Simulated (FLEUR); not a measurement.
# MgTe (F-43m) in FLEUR: further runs, part 2 of 2

FLEUR MaX-R8.1 (later development tree). Earlier steps stand in the parts before.

## Step 4: Equation of state, PBE, 33.09 Å³/atom (volume scaled by 0.98)

inp.xml

```xml
<?xml version="1.0" encoding="UTF-8" standalone="no"?>
<fleurInput fleurInputVersion="0.39">
   <comment>
      MgTe                                                                                                
   </comment>
   <calculationSetup>
      <cutoffs Kmax="3.84" Gmax="11.9" GmaxXC="11.9" numbands="0"/>
      <scfLoop itmax="60" minDistance="0.00001" maxIterBroyd="15" imix="Anderson" alpha="0.05" precondParam="0.0" spinf="2.0" sdNocoIR="T"/>
      <coreElectrons ctail="T" frcor="F" kcrel="0" coretail_lmax="0"/>
      <xcFunctional name="pbe" relativisticCorrections="F"/>
      <magnetism jspins="1"/>
      <soc l_soc="F" theta="0.0" phi="0.0" spav="F"/>
      <expertModes spex="0" secvar="F"/>
      <geometryOptimization l_f="F" forcealpha="1.0" forcemix="BFGS" epsdisp="0.0005" epsforce="0.0002"/>
      <ldaU l_linMix="F" mixParam="0.05" spinf="1.0"/>
   </calculationSetup>
   <cell>
      <bzIntegration valenceElectrons="32.0" mode="hist" fermiSmearingEnergy="0.00183747">
         <kPointListSelection listName="default-1"/>
         <!-- k-points included here -->
         <xi:include xmlns:xi="http://www.w3.org/2001/XInclude" href="kpts.xml"> </xi:include>
      </bzIntegration>
      <!-- symmetry operations included here -->
      <xi:include xmlns:xi="http://www.w3.org/2001/XInclude" href="sym.xml"> </xi:include>
      <bulkLattice scale="0.9932883884">
         <bravaisMatrix>
            <row-1>    0.0000000000000000     6.1075926122003050     6.1075926122003050</row-1>
            <row-2>    6.1075926122003050     0.0000000000000000     6.1075926122003050</row-2>
            <row-3>    6.1075926122003050     6.1075926122003050     0.0000000000000000</row-3>
         </bravaisMatrix>
      </bulkLattice>
   </cell>
   <atomSpecies>
      <species name="Tellurium (Te)" element="Te" atomicNumber="52">
         <mtSphere radius="2.59" gridPoints="879" logIncrement="0.015"/>
         <atomicCutoffs lmax="11" lnonsphr="8"/>
         <electronConfig flipSpins="F">
            <coreConfig>(1s1/2) (2s1/2) (2p1/2) (2p3/2) (3s1/2) (3p1/2) (3p3/2) (4s1/2) (3d3/2) (3d5/2)</coreConfig>
            <valenceConfig>(4p1/2) (4p3/2) (5s1/2) (4d3/2) (4d5/2) (5p1/2) (5p3/2)</valenceConfig>
            <stateOccupation state="(5p1/2)" spinUp="0.666667" spinDown="0.666667"/>
            <stateOccupation state="(5p3/2)" spinUp="1.333333" spinDown="1.333333"/>
         </electronConfig>
         <energyParameters s="5" p="5" d="5" f="4"/>
         <lo type="SCLO" l="1" n="4" eDeriv="0"/>
         <lo type="SCLO" l="1" n="4" eDeriv="1"/>
         <lo type="SCLO" l="2" n="4" eDeriv="0"/>
         <lo type="SCLO" l="2" n="4" eDeriv="1"/>
         <lo type="SCLO" l="0" n="5" eDeriv="2"/>
         <lo type="SCLO" l="3" n="4" eDeriv="2"/>
      </species>
      <species name="Magnesium (Mg)" element="Mg" atomicNumber="12">
         <mtSphere radius="2.16" gridPoints="737" logIncrement="0.015"/>
         <atomicCutoffs lmax="9" lnonsphr="7"/>
         <electronConfig flipSpins="F">
            <coreConfig>(1s1/2)</coreConfig>
            <valenceConfig>(2s1/2) (2p1/2) (2p3/2) (3s1/2)</valenceConfig>
         </electronConfig>
         <energyParameters s="3" p="2" d="3" f="4"/>
         <lo type="SCLO" l="0" n="2" eDeriv="0"/>
         <lo type="HELO" l="1" n="3" eDeriv="0"/>
         <lo type="HELO" l="1" n="3" eDeriv="1"/>
         <lo type="SCLO" l="2" n="3" eDeriv="2"/>
         <lo type="SCLO" l="3" n="4" eDeriv="2"/>
      </species>
   </atomSpecies>
   <atomGroups>
      <atomGroup species="Tellurium (Te)">
         <relPos label="                   1">1.000/4.000 1.000/4.000 1.000/4.000</relPos>
         <force calculate="T" relaxXYZ="TTT"/>
      </atomGroup>
      <atomGroup species="Magnesium (Mg)">
         <relPos label="                   2">.0000000000 .0000000000 .0000000000</relPos>
         <force calculate="T" relaxXYZ="TTT"/>
      </atomGroup>
   </atomGroups>
   <output dos="F" band="F" slice="F">
      <checks vchk="F" cdinf="F"/>
      <bandDOS minEnergy="-.5*Htr" maxEnergy="0.5*Htr" sigma="0.015" storeEVData="T"/>
      <vacuumDOS vacdos="F" integ="F" star="F" nstars="0" locx1="0.0" locy1="0.0" locx2="0.0" locy2="0.0" nstm="0" tworkf="0.0"/>
      <unfoldingBand unfoldBand="F" supercellX="1" supercellY="1" supercellZ="1"/>
      <plotting iplot="0" polar="F">
         <plot TwoD="T" vec1="  1.0  0.0  0.0" vec2="  0.0  1.0  0.0" vec3="  0.0  0.0  1.0" zero="  0.0  0.0  0.0" file="plot"/>
      </plotting>
      <chargeDensitySlicing numkpt="0" minEigenval="0.0" maxEigenval="0.0" nnne="0" pallst="F"/>
      <specialOutput eonly="F"/>
      <moessbauerParams electricFieldGradient="T" isomerShift="T" coreHyperfine="T" valenceHyperfine="T"/>
      <magneticCircularDichroism mcd="F" energyLo="-10.0" energyUp="0.0"/>
   </output>
  <!-- We include the file relax.xml here to enable relaxations (see documentation) -->
  <xi:include xmlns:xi="http://www.w3.org/2001/XInclude" href="relax.xml"> <xi:fallback/> </xi:include>
</fleurInput>
```

Run with:

```bash
> inpgen -f crystal.txt -profile fastHighL
> # inp.xml edited to the form shown
> fleur_MPI
```

Wall time 44 s (1 thread of Arm Neoverse V2, shared host); peak memory 0.08 GiB.

The run converged. Its results:

```
Free energy                                           : -190404.5852 eV
Band gap on the k mesh                                : 2.51 eV, direct
Valence electrons inside the program's atomic spheres : Te 20.08; Mg 8.43 (radii Te 2.59, Mg 2.16 bohr)
```

Caveat: the plane-wave cutoff is short for the semicore states, which can make moduli rough; spin-orbit coupling is left out, which moves the levels of the heavy elements; an odd mesh through Γ misses points on the zone boundary, where band edges often lie.

## Step 5: Equation of state, PBE, 33.76 Å³/atom

inp.xml: that of step 4 with these lines changed.

```diff
@@ -24,3 +24,3 @@
       <xi:include xmlns:xi="http://www.w3.org/2001/XInclude" href="sym.xml"> </xi:include>
-      <bulkLattice scale="0.9932883884">
+      <bulkLattice scale="1.0000000000">
          <bravaisMatrix>
```

Run with:

```bash
> inpgen -f crystal.txt -profile fastHighL
> # inp.xml edited to the form shown
> fleur_MPI
```

Wall time 44 s (1 thread of Arm Neoverse V2, shared host); peak memory 0.08 GiB.

Results (log left out):

```yaml
Free_energy: -190404.5946 eV
Band_gap_on_the_k_mesh: 2.41 eV, direct
Valence_electrons_inside_the_program's_atomic_spheres: Te 20.07; Mg 8.42 (radii Te 2.59, Mg 2.16 bohr)
```

Caveat: the plane-wave cutoff is short for the semicore states, which can make moduli rough; spin-orbit coupling is left out, which moves the levels of the heavy elements.

## Step 6: Equation of state, PBE, 34.44 Å³/atom (volume scaled by 1.02)

inp.xml: that of step 5 with these lines changed.

```diff
@@ -24,3 +24,3 @@
       <xi:include xmlns:xi="http://www.w3.org/2001/XInclude" href="sym.xml"> </xi:include>
-      <bulkLattice scale="1.0000000000">
+      <bulkLattice scale="1.0066227096">
          <bravaisMatrix>
```

Potentials or basis: all-electron, FLAPW.

Run with:

```bash
> inpgen -f crystal.txt -profile fastHighL
> # inp.xml edited to the form shown
> fleur_MPI
```

It took 47 s on 1 thread of Arm Neoverse V2, shared host; peak memory 0.08 GiB.

The run converged. Its results:

- Free energy: -190404.5979 eV
- Band gap on the k mesh: 2.33 eV, direct
- Valence electrons inside the program's atomic spheres: Te 20.06; Mg 8.41 (radii Te 2.59, Mg 2.16 bohr)

Caveat: the plane-wave cutoff is short for the semicore states, which can make moduli rough; spin-orbit coupling is left out, which moves the levels of the heavy elements.

## Step 7: Equation of state, PBE, 35.11 Å³/atom (volume scaled by 1.04)

inp.xml: that of step 6 with these lines changed.

```diff
@@ -24,3 +24,3 @@
       <xi:include xmlns:xi="http://www.w3.org/2001/XInclude" href="sym.xml"> </xi:include>
-      <bulkLattice scale="1.0066227096">
+      <bulkLattice scale="1.0131594038">
          <bravaisMatrix>
```

Run with:

```bash
> inpgen -f crystal.txt -profile fastHighL
> # inp.xml edited to the form shown
> fleur_MPI
```

Run time: 49 s. Hardware: 1 thread of Arm Neoverse V2, shared host; peak memory 0.08 GiB.

The run converged. Its results:

```
Free energy                                           : -190404.5955 eV
Band gap on the k mesh                                : 2.24 eV, direct
Valence electrons inside the program's atomic spheres : Te 20.05; Mg 8.40 (radii Te 2.59, Mg 2.16 bohr)
```

Caveat: the plane-wave cutoff is short for the semicore states, which can make moduli rough; spin-orbit coupling is left out, which moves the levels of the heavy elements.

## Step 8: Equation of state, PBE, 35.79 Å³/atom (volume scaled by 1.06)

inp.xml: that of step 7 with these lines changed.

```diff
@@ -24,3 +24,3 @@
       <xi:include xmlns:xi="http://www.w3.org/2001/XInclude" href="sym.xml"> </xi:include>
-      <bulkLattice scale="1.0131594038">
+      <bulkLattice scale="1.0196128224">
          <bravaisMatrix>
```

Run with:

```bash
> inpgen -f crystal.txt -profile fastHighL
> # inp.xml edited to the form shown
> fleur_MPI
```

Run time: 50 s. Hardware: 1 thread of Arm Neoverse V2, shared host; peak memory 0.08 GiB.

Results (log left out):

```yaml
Free_energy: -190404.5880 eV
Band_gap_on_the_k_mesh: 2.16 eV, direct
Valence_electrons_inside_the_program's_atomic_spheres: Te 20.03; Mg 8.39 (radii Te 2.59, Mg 2.16 bohr)
```

Caveat: the plane-wave cutoff is short for the semicore states, which can make moduli rough; spin-orbit coupling is left out, which moves the levels of the heavy elements.

## Step 9: Equation of state, PBE

Potentials or basis: all-electron, FLAPW.

No new run: the results of the series are fitted here.

Results:

```yaml
Equilibrium_volume: 34.48 Å³/atom
Bulk_modulus: 34 GPa
```

Energy against volume, from the lowest point:
| volume (Å³/atom) | energy (meV/atom) |
| --- | --- |
| 31.735 | 26.50 |
| 32.410 | 14.53 |
| 33.086 | 6.35 |
| 33.761 | 1.65 |
| 34.436 | 0.00 |
| 35.111 | 1.21 |
| 35.787 | 4.96 |

Caveat: the plane-wave cutoff is short for the semicore states, which can make moduli rough.
